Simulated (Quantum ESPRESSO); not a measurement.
# TePd (P6_3/mmc) in Quantum ESPRESSO: notebook

One crystal, TePd, is run at these levels: PBEsol; tasks: single point, equation of state.

Program: Quantum ESPRESSO 7.5. These are calculated values, not measurements. Logs are shortened: lines on timing, memory, paths and dates and some standing lists are left out, and cuts for length are marked.

## (1) Starting point

Symmetry: P6_3/mmc, No. 194, hexagonal system. The conventional cell has a = 4.152 Å, b = 4.152 Å, c = 5.672 Å, α = 90.00°, β = 90.00°, γ = 120.00°. Te (site symmetry -6m2) has 6 Pd at 2.79 Å as nearest neighbours. Pd (site symmetry -3m) has 6 Te at 2.79 Å and 2 Pd at 2.84 Å as nearest neighbours.

## (2) Single point, PBEsol, 19.90 Å³/atom

Contents of pw.in:

```
&CONTROL
  calculation = 'scf'
  prefix = 'pwscf'
  outdir = './tmp'
  pseudo_dir = './pseudo'
  tstress = .true.
  disk_io = 'nowf'
/
&SYSTEM
  ibrav = 0
  nat = 4
  ntyp = 2
  ecutwfc = 45
  ecutrho = 360
  nbnd = 31
  occupations = 'smearing'
  smearing = 'fd'
  degauss = 0.00367493
/
&ELECTRONS
  conv_thr = 8d-10
  electron_maxstep = 120
  mixing_beta = 0.5
/
ATOMIC_SPECIES
Te   127.6000 te_pbesol_v1.uspp.F.UPF
Pd   106.4200 pd_pbesol_v1.4.uspp.F.UPF
CELL_PARAMETERS angstrom
   4.0673394820    0.0000000000    0.0000000000
  -2.0336697410    3.5224193173    0.0000000000
   0.0000000000    0.0000000000    5.5561144500
ATOMIC_POSITIONS crystal
Te     0.6666666667    0.3333333333    0.7500000000
Te     0.3333333333    0.6666666667    0.2500000000
Pd     0.0000000000    0.0000000000    0.5000000000
Pd     0.0000000000    0.0000000000    0.0000000000
K_POINTS automatic
7 7 5 0 0 0
```

Potentials or basis: GBRV 1.5 PBEsol.

Run with:

```console
$ OMP_NUM_THREADS=1 mpirun -n 2 pw.x -nk 2 -in pw.in > pw.out
```

pw.out:

```text
This program is part of the open-source Quantum ESPRESSO suite
     for quantum simulation of materials; please cite
         "P. Giannozzi et al., J. Phys.:Condens. Matter 21 395502 (2009);
         "P. Giannozzi et al., J. Phys.:Condens. Matter 29 465901 (2017);
         "P. Giannozzi et al., J. Chem. Phys. 152 154105 (2020);
     in publications or presentations arising from this work. More details at

     Message from routine setup:
     using ibrav=0 with symmetry is DISCOURAGED, use correct ibrav instead

     K-points division:     npool     =       2
     Subspace diagonalization in iterative solution of the eigenvalue problem:
     a serial algorithm will be used

     G-vector sticks info
     --------------------
     sticks:   dense  smooth     PW     G-vecs:    dense   smooth      PW
     Sum        1483     745    211                61953    21909    3451

     Using Slab Decomposition

     bravais-lattice index     =            0
     lattice parameter (alat)  =       7.6862  a.u.
     unit-cell volume          =     537.1793 (a.u.)^3
     number of atoms/cell      =            4
     number of atomic types    =            2
     number of electrons       =        44.00
     number of Kohn-Sham states=           31
     kinetic-energy cutoff     =      45.0000  Ry
     charge density cutoff     =     360.0000  Ry
     scf convergence threshold =      8.0E-10
     mixing beta               =       0.5000
     number of iterations used =            8  plain     mixing
     Exchange-correlation= SLA  PW   PSX  PSC
                           (   1   4  10   8   0   0   0)

     celldm(1)=   7.686158  celldm(2)=   0.000000  celldm(3)=   0.000000
     celldm(4)=   0.000000  celldm(5)=   0.000000  celldm(6)=   0.000000

     crystal axes: (cart. coord. in units of alat)
               a(1) = (   1.000000   0.000000   0.000000 )
               a(2) = (  -0.500000   0.866025   0.000000 )
               a(3) = (   0.000000   0.000000   1.366032 )

     reciprocal axes: (cart. coord. in units 2 pi/alat)
               b(1) = (  1.000000  0.577350 -0.000000 )
               b(2) = (  0.000000  1.154701  0.000000 )
               b(3) = (  0.000000 -0.000000  0.732047 )

     PseudoPot. # 1 for Te read from file:
     te_pbesol_v1.uspp.F.UPF
     Pseudo is Ultrasoft + core correction, Zval =  6.0
     Generated by new atomic code, or converted to UPF format
     Using radial grid of  891 points,  5 beta functions with:
                l(1) =   0
                l(2) =   0
                l(3) =   1
                l(4) =   1
                l(5) =   2
     Q(r) pseudized with  6 coefficients,  rinner =    1.800   1.800   1.800
                                                       1.800   1.800

     PseudoPot. # 2 for Pd read from file:
     pd_pbesol_v1.4.uspp.F.UPF
     Pseudo is Ultrasoft + core correction, Zval = 16.0
     Generated by new atomic code, or converted to UPF format
     Using radial grid of  887 points,  6 beta functions with:
                l(1) =   0
                l(2) =   0
                l(3) =   1
                l(4) =   1
                l(5) =   2
                l(6) =   2
     Q(r) pseudized with  8 coefficients,  rinner =    1.130   1.130   1.130
                                                       1.130   1.130

     atomic species   valence    mass     pseudopotential
     Te                6.00   127.60000     Te( 1.00)
     Pd               16.00   106.42000     Pd( 1.00)

     24 Sym. Ops., with inversion, found (12 have fractional translation)

   Cartesian axes

     site n.     atom                  positions (alat units)
         1        Te     tau(   1) = (   0.5000000   0.2886751   1.0245237  )
         2        Te     tau(   2) = (  -0.0000000   0.5773503   0.3415079  )
         3        Pd     tau(   3) = (   0.0000000   0.0000000   0.6830158  )
         4        Pd     tau(   4) = (   0.0000000   0.0000000   0.0000000  )

     number of k points=    24  Fermi-Dirac smearing, width (Ry)=  0.0037
                       cart. coord. in units 2pi/alat
        k(    1) = (   0.0000000   0.0000000   0.0000000), wk =   0.0081633
        k(    2) = (   0.0000000   0.0000000   0.1464095), wk =   0.0163265
        k(    3) = (   0.0000000   0.0000000   0.2928190), wk =   0.0163265
        k(    4) = (   0.0000000   0.1649572   0.0000000), wk =   0.0489796
        k(    5) = (   0.0000000   0.1649572   0.1464095), wk =   0.0979592
        k(    6) = (   0.0000000   0.1649572   0.2928190), wk =   0.0979592
[... 16 lines left out ...]
        k(   23) = (   0.2857143   0.4948717   0.1464095), wk =   0.0979592
        k(   24) = (   0.2857143   0.4948717   0.2928190), wk =   0.0979592

     Dense  grid:    61953 G-vectors     FFT dimensions: (  48,  48,  64)

     Smooth grid:    21909 G-vectors     FFT dimensions: (  36,  36,  48)

     Initial potential from superposition of free atoms

     starting charge      42.9996, renormalised to      44.0000

     negative rho (up, down):  1.450E-01 0.000E+00
     Starting wfcs are   32 randomized atomic wfcs

     Self-consistent Calculation

     iteration #  1     ecut=    45.00 Ry     beta= 0.50
     Davidson diagonalization with overlap
     ethr =  1.00E-02,  avg # of iterations =  5.6

     negative rho (up, down):  1.440E-01 0.000E+00

     total energy              =    -448.10353760 Ry
     estimated scf accuracy    <       4.33070870 Ry

     iteration #  2     ecut=    45.00 Ry     beta= 0.50
     Davidson diagonalization with overlap
     ethr =  9.84E-03,  avg # of iterations =  2.0

     negative rho (up, down):  1.473E-01 0.000E+00

     total energy              =    -449.72702091 Ry
     estimated scf accuracy    <       4.41478927 Ry

     iteration #  3     ecut=    45.00 Ry     beta= 0.50
     Davidson diagonalization with overlap
     ethr =  9.84E-03,  avg # of iterations =  2.0

     negative rho (up, down):  1.484E-01 0.000E+00

     total energy              =    -450.19837251 Ry
     estimated scf accuracy    <       0.13495379 Ry

     iteration #  4     ecut=    45.00 Ry     beta= 0.50
     Davidson diagonalization with overlap
     ethr =  3.07E-04,  avg # of iterations =  2.2

     negative rho (up, down):  1.490E-01 0.000E+00

[... 49 lines left out ...]
     Davidson diagonalization with overlap
     ethr =  1.63E-11,  avg # of iterations =  2.0

     negative rho (up, down):  1.496E-01 0.000E+00

     total energy              =    -450.23990366 Ry
     estimated scf accuracy    <          1.3E-09 Ry

     iteration # 11     ecut=    45.00 Ry     beta= 0.50
     Davidson diagonalization with overlap
     ethr =  3.02E-12,  avg # of iterations =  2.0

     negative rho (up, down):  1.496E-01 0.000E+00

     End of self-consistent calculation

          k = 0.0000 0.0000 0.0000 (  2705 PWs)   bands (ev):

   -37.2528 -37.1897 -37.1897 -37.1694 -37.1694 -37.0483  -0.5860   2.1111
     6.4023   7.5404   7.5404   8.5083   9.3848   9.3848   9.8816   9.8816
    11.1121  11.1121  12.2739  12.2739  13.1928  14.0154  15.4074  15.4074
    15.5556  17.2553  18.5704  18.5704  22.0931  22.0931  22.4885

          k = 0.0000 0.0000 0.1464 (  2741 PWs)   bands (ev):

   -37.2335 -37.1878 -37.1878 -37.1714 -37.1714 -37.0680  -0.4168   1.6670
     7.0347   7.6887   7.6887   8.6898   9.4981   9.4981   9.5108   9.5108
    10.7538  10.7538  12.6073  12.9287  12.9287  13.1006  15.2662  15.2662
    16.1421  18.0047  18.6686  18.6686  21.0573  21.0573  21.9070

          k = 0.0000 0.0000 0.2928 (  2752 PWs)   bands (ev):

   -37.1827 -37.1827 -37.1827 -37.1765 -37.1765 -37.1195   0.0742   0.8260
     8.1193   8.1193   8.2997   8.7786   8.7786   8.9646   9.8146   9.8146
    10.2638  10.2638  11.7003  11.7723  13.9585  13.9585  14.7952  14.7952
    17.3450  18.4919  19.0306  19.0306  19.8123  19.8123  20.7117

          k = 0.0000 0.1650 0.0000 (  2726 PWs)   bands (ev):

   -37.2527 -37.1905 -37.1899 -37.1700 -37.1695 -37.0482  -0.3816   2.0285
     6.6698   7.6084   7.7348   8.4255   9.0818   9.2835   9.6124   9.9708
    11.0683  11.1081  11.3848  12.0520  13.0536  14.1703  14.3176  15.2938
    16.7713  18.3377  18.8576  19.5143  20.1097  20.7140  21.0574

          k = 0.0000 0.1650 0.1464 (  2723 PWs)   bands (ev):

   -37.2334 -37.1885 -37.1880 -37.1720 -37.1715 -37.0679  -0.2212   1.6672
     6.9588   7.7502   8.0995   8.6079   8.9202   9.2530   9.4934   9.7699
    10.6795  10.7351  12.0309  12.5970  12.6877  13.4610  14.3536  15.0925
    17.1586  18.2649  19.0502  19.5069  19.7480  20.6930  21.7808

          k = 0.0000 0.1650 0.2928 (  2749 PWs)   bands (ev):

   -37.1834 -37.1829 -37.1826 -37.1771 -37.1766 -37.1194   0.2405   0.9315
     7.5216   8.1579   8.2079   8.7595   8.9084   9.0568   9.7522   9.8745
    10.2073  10.2701  11.8546  12.1943  13.1381  13.6631  13.9217  14.5191
    17.8495  18.2369  18.8713  19.7194  19.7663  20.2347  21.6087

          k = 0.0000 0.3299 0.0000 (  2734 PWs)   bands (ev):

   -37.2523 -37.1921 -37.1904 -37.1713 -37.1698 -37.0481   0.1780   1.8154
     7.4052   7.5139   7.7289   8.2916   8.7472   9.1579   9.2333  10.1844
    10.5922  10.9955  11.1027  11.3194  12.4677  12.9129  14.5456  15.5166
    17.0103  18.7404  18.7506  19.2283  20.2100  21.5283  21.9616

          k = 0.0000 0.3299 0.1464 (  2741 PWs)   bands (ev):

   -37.2330 -37.1902 -37.1884 -37.1733 -37.1718 -37.0678   0.3086   1.6274
     7.0679   7.6084   7.8559   8.7188   8.8639   9.1385   9.2752  10.0465
    10.4800  10.6686  11.1632  12.0417  12.2476  12.6438  14.6221  15.0041
    17.0305  17.4430  19.8189  20.1701  20.5814  21.7151  21.8677

          k = 0.0000 0.3299 0.2928 (  2736 PWs)   bands (ev):

   -37.1849 -37.1833 -37.1823 -37.1785 -37.1769 -37.1192   0.6718   1.1716
     7.0363   7.3312   8.2156   8.7243   9.0403   9.3622   9.6447  10.0667
    10.1218  10.3283  11.4316  11.8373  12.7411  12.9962  13.8381  14.0168
    17.0741  17.4765  20.3190  20.7436  20.8827  21.6961  22.2988

          k = 0.0000 0.4949 0.0000 (  2746 PWs)   bands (ev):

   -37.2521 -37.1935 -37.1908 -37.1723 -37.1700 -37.0479   0.8929   1.4861
     6.4495   7.7638   8.1445   8.5770   9.0214   9.1493   9.5707  10.2584
    10.3694  10.4286  10.9358  11.1046  11.3601  12.0418  14.4122  15.8582
    17.1398  17.7040  18.3684  18.7181  22.3660  23.6274  23.8338
[... 52 lines left out ...]
   -37.1856 -37.1838 -37.1821 -37.1791 -37.1774 -37.1191   0.9953   1.3135
     6.9135   7.0590   8.1602   8.4393   8.9217   9.4024   9.8026  10.0647
    10.3073  10.4323  10.9279  11.2759  11.8665  12.5209  13.9539  15.1441
    17.3882  18.0704  19.6333  20.7175  21.0381  21.1628  22.3927

          k = 0.1429 0.5774 0.0000 (  2748 PWs)   bands (ev):

   -37.2520 -37.1934 -37.1913 -37.1723 -37.1704 -37.0479   1.1835   1.3546
     6.3614   7.5624   8.1416   8.3633   9.0433   9.3543   9.5416  10.2163
    10.3915  10.8706  10.9191  11.0765  11.0839  12.3588  13.8508  14.5084
    16.9953  17.9230  19.0557  20.7089  22.0740  22.5240  24.1708

          k = 0.1429 0.5774 0.1464 (  2746 PWs)   bands (ev):

   -37.2327 -37.1914 -37.1893 -37.1743 -37.1724 -37.0676   1.2173   1.3590
     6.4377   7.4645   8.1678   8.1751   8.9549   9.5004   9.5077  10.2094
    10.3476  10.7600  10.8723  10.9619  11.2295  13.0085  13.3500  14.6979
    17.6376  18.0306  18.5774  21.2489  21.5793  22.7698  22.9921

          k = 0.1429 0.5774 0.2928 (  2738 PWs)   bands (ev):

   -37.1861 -37.1841 -37.1820 -37.1796 -37.1776 -37.1190   1.2913   1.3475
     6.6484   7.0328   8.2164   8.3167   8.8633   9.1666   9.8539  10.2433
    10.3635  10.5182  10.6378  10.7028  11.7137  12.4400  14.3430  15.3934
    16.9725  17.9261  20.1069  20.4250  20.5664  22.7145  23.6224

          k = 0.2857 0.4949 0.0000 (  2732 PWs)   bands (ev):

   -37.2520 -37.1929 -37.1919 -37.1718 -37.1710 -37.0479   1.1580   1.4750
     6.5507   7.4629   7.4752   8.6408   8.6945   9.2480   9.9487  10.1775
    10.5413  10.9137  10.9897  11.0565  11.7518  12.9147  13.0935  13.1828
    16.5715  19.2346  20.0968  21.1682  21.6499  22.2779  23.9936

          k = 0.2857 0.4949 0.1464 (  2723 PWs)   bands (ev):

   -37.2327 -37.1909 -37.1899 -37.1739 -37.1730 -37.0676   1.2013   1.4600
     6.7262   7.3576   7.4795   8.5646   8.6586   9.4251   9.6980  10.2224
    10.3444  10.8839  10.8859  11.1028  11.4393  12.1947  13.6297  14.3586
    17.3298  19.3002  20.2078  20.2778  21.0066  22.4013  22.8263

          k = 0.2857 0.4949 0.2928 (  2743 PWs)   bands (ev):

   -37.1857 -37.1847 -37.1820 -37.1791 -37.1783 -37.1190   1.3036   1.4039
     7.0046   7.1484   7.7490   8.3333   8.7170   9.0288   9.8426  10.1884
    10.2793  10.5216  10.7931  10.9600  11.3618  11.6965  14.9438  15.6121
    18.5952  18.6259  19.5118  19.8257  21.1392  21.3700  22.3360

     the Fermi energy is    13.5260 ev

!    total energy              =    -450.23990366 Ry
     estimated scf accuracy    <          7.5E-12 Ry
     smearing contrib. (-TS)   =      -0.00127424 Ry
     internal energy E=F+TS    =    -450.23862942 Ry

     The total energy is F=E-TS. E is the sum of the following terms:
     one-electron contribution =    -186.66869299 Ry
     hartree contribution      =     122.31048857 Ry
     xc contribution           =     -91.40763152 Ry
     ewald contribution        =    -294.47279348 Ry

     convergence has been achieved in  11 iterations

     Computing stress (Cartesian axis) and pressure

     negative rho (up, down):  1.496E-01 0.000E+00
          total   stress  (Ry/bohr**3)                   (kbar)     P=       90.83
   0.00065212   0.00000000   0.00000000           95.93        0.00        0.00
  -0.00000000   0.00065212   0.00000000           -0.00       95.93        0.00
   0.00000000   0.00000000   0.00054804            0.00        0.00       80.62

=------------------------------------------------------------------------------=
   JOB DONE.
=------------------------------------------------------------------------------=
```

Run time: 16 s. Hardware: 2 MPI ranks of Intel Xeon 6975P-C (Granite Rapids), shared host; peak memory 0.36 GiB.

Results:

* Free energy: -6125.8260 eV
* Pressure: 9.1 GPa
* Band gap on the k mesh: none (metal or under the smearing width)

## (3) Single point, PBEsol, 20.32 Å³/atom

Changes to pw.in since step 2:

```diff
@@ -28,5 +28,5 @@
 CELL_PARAMETERS angstrom
-   4.0673394820    0.0000000000    0.0000000000
-  -2.0336697410    3.5224193173    0.0000000000
-   0.0000000000    0.0000000000    5.5561144500
+   4.0959836615    0.0000000000    0.0000000000
+  -2.0479918308    3.5472259044    0.0000000000
+   0.0000000000    0.0000000000    5.5952433058
 ATOMIC_POSITIONS crystal
```

Potentials or basis: GBRV 1.5 PBEsol.

Run with:

```console
$ OMP_NUM_THREADS=1 mpirun -n 2 pw.x -nk 2 -in pw.in > pw.out
```

Run time: 16 s. Hardware: 2 MPI ranks of Intel Xeon 6975P-C (Granite Rapids), shared host; peak memory 0.38 GiB.

It converged, with:

- Free energy: -6125.9059 eV
- Pressure: 5.8 GPa
- Band gap on the k mesh: none (metal or under the smearing width)

## (4) Single point, PBEsol, 20.75 Å³/atom

Changes to pw.in since step 3:

```diff
@@ -28,5 +28,5 @@
 CELL_PARAMETERS angstrom
-   4.0959836615    0.0000000000    0.0000000000
-  -2.0479918308    3.5472259044    0.0000000000
-   0.0000000000    0.0000000000    5.5952433058
+   4.1242327174    0.0000000000    0.0000000000
+  -2.0621163587    3.5716903044    0.0000000000
+   0.0000000000    0.0000000000    5.6338324100
 ATOMIC_POSITIONS crystal
```

Run with:

```console
$ OMP_NUM_THREADS=1 mpirun -n 2 pw.x -nk 2 -in pw.in > pw.out
```

It took 17 s on 2 MPI ranks of Intel Xeon 6975P-C (Granite Rapids), shared host; peak memory 0.38 GiB.

It converged, with:

* Free energy: -6125.9534 eV
* Pressure: 3.0 GPa
* Band gap on the k mesh: none (metal or under the smearing width)

## (5) Single point, PBEsol, 21.17 Å³/atom

Changes to pw.in since step 4:

```diff
@@ -28,5 +28,5 @@
 CELL_PARAMETERS angstrom
-   4.1242327174    0.0000000000    0.0000000000
-  -2.0621163587    3.5716903044    0.0000000000
-   0.0000000000    0.0000000000    5.6338324100
+   4.1521000000    0.0000000000    0.0000000000
+  -2.0760500000    3.5958240791    0.0000000000
+   0.0000000000    0.0000000000    5.6719000000
 ATOMIC_POSITIONS crystal
```

Run with:

```console
$ OMP_NUM_THREADS=1 mpirun -n 2 pw.x -nk 2 -in pw.in > pw.out
```

It took 17 s on 2 MPI ranks of Intel Xeon 6975P-C (Granite Rapids), shared host; peak memory 0.38 GiB.

It converged, with:

```
Free energy            : -6125.9723 eV
Pressure               : 0.4 GPa
Band gap on the k mesh : none (metal or under the smearing width)
```

## (6) Single point, PBEsol, 21.59 Å³/atom

Changes to pw.in since step 5:

```diff
@@ -28,5 +28,5 @@
 CELL_PARAMETERS angstrom
-   4.1521000000    0.0000000000    0.0000000000
-  -2.0760500000    3.5958240791    0.0000000000
-   0.0000000000    0.0000000000    5.6719000000
+   4.1795981524    0.0000000000    0.0000000000
+  -2.0897990762    3.6196381776    0.0000000000
+   0.0000000000    0.0000000000    5.7094633464
 ATOMIC_POSITIONS crystal
```

Potentials or basis: GBRV 1.5 PBEsol.

Run with:

```console
$ OMP_NUM_THREADS=1 mpirun -n 2 pw.x -nk 2 -in pw.in > pw.out
```

Run time: 17 s. Hardware: 2 MPI ranks of Intel Xeon 6975P-C (Granite Rapids), shared host; peak memory 0.4 GiB.

The run converged. Its results:

```
Free energy            : -6125.9659 eV
Pressure               : -1.8 GPa
Band gap on the k mesh : none (metal or under the smearing width)
```

## (7) Single point, PBEsol, 22.02 Å³/atom

Changes to pw.in since step 6:

```diff
@@ -28,5 +28,5 @@
 CELL_PARAMETERS angstrom
-   4.1795981524    0.0000000000    0.0000000000
-  -2.0897990762    3.6196381776    0.0000000000
-   0.0000000000    0.0000000000    5.7094633464
+   4.2067391606    0.0000000000    0.0000000000
+  -2.1033695803    3.6431429802    0.0000000000
+   0.0000000000    0.0000000000    5.7465388225
 ATOMIC_POSITIONS crystal
```

Run with:

```console
$ OMP_NUM_THREADS=1 mpirun -n 2 pw.x -nk 2 -in pw.in > pw.out
```

Run time: 17 s. Hardware: 2 MPI ranks of Intel Xeon 6975P-C (Granite Rapids), shared host; peak memory 0.4 GiB.

It converged, with:

```yaml
Free_energy: -6125.9370 eV
Pressure: -3.8 GPa
Band_gap_on_the_k_mesh: none (metal or under the smearing width)
```

## (8) Single point, PBEsol, 22.44 Å³/atom

Changes to pw.in since step 7:

```diff
@@ -28,5 +28,5 @@
 CELL_PARAMETERS angstrom
-   4.2067391606    0.0000000000    0.0000000000
-  -2.1033695803    3.6431429802    0.0000000000
-   0.0000000000    0.0000000000    5.7465388225
+   4.2335344000    0.0000000000    0.0000000000
+  -2.1167672000    3.6663483382    0.0000000000
+   0.0000000000    0.0000000000    5.7831419675
 ATOMIC_POSITIONS crystal
```

Run with:

```console
$ OMP_NUM_THREADS=1 mpirun -n 2 pw.x -nk 2 -in pw.in > pw.out
```

It took 19 s on 2 MPI ranks of Intel Xeon 6975P-C (Granite Rapids), shared host; peak memory 0.4 GiB.

Results (log left out):

```yaml
Free_energy: -6125.8884 eV
Pressure: -5.6 GPa
Band_gap_on_the_k_mesh: none (metal or under the smearing width)
```

## (9) Equation of state, PBEsol

Potentials or basis: GBRV 1.5 PBEsol.

This step only gathers the single runs of the series.

What came out:

```yaml
Equilibrium_volume: 21.27 Å³/atom
Bulk_modulus_at_fixed_shape_and_positions: 117 GPa
Pressure_derivative_of_the_bulk_modulus: 5.2
```

Energy against volume, from the lowest point:
```csv
volume (Å³/atom),energy (meV/atom)
19.900,36.59
20.324,16.61
20.747,4.72
21.171,0.00
21.594,1.61
22.018,8.82
22.441,20.97
```

Caveat: the cell was scaled at fixed shape and fractional positions, which overstates the stiffness of a crystal with free parameters, most of all of layers and chains. Spin-orbit coupling is left out, which matters for the levels of Te.
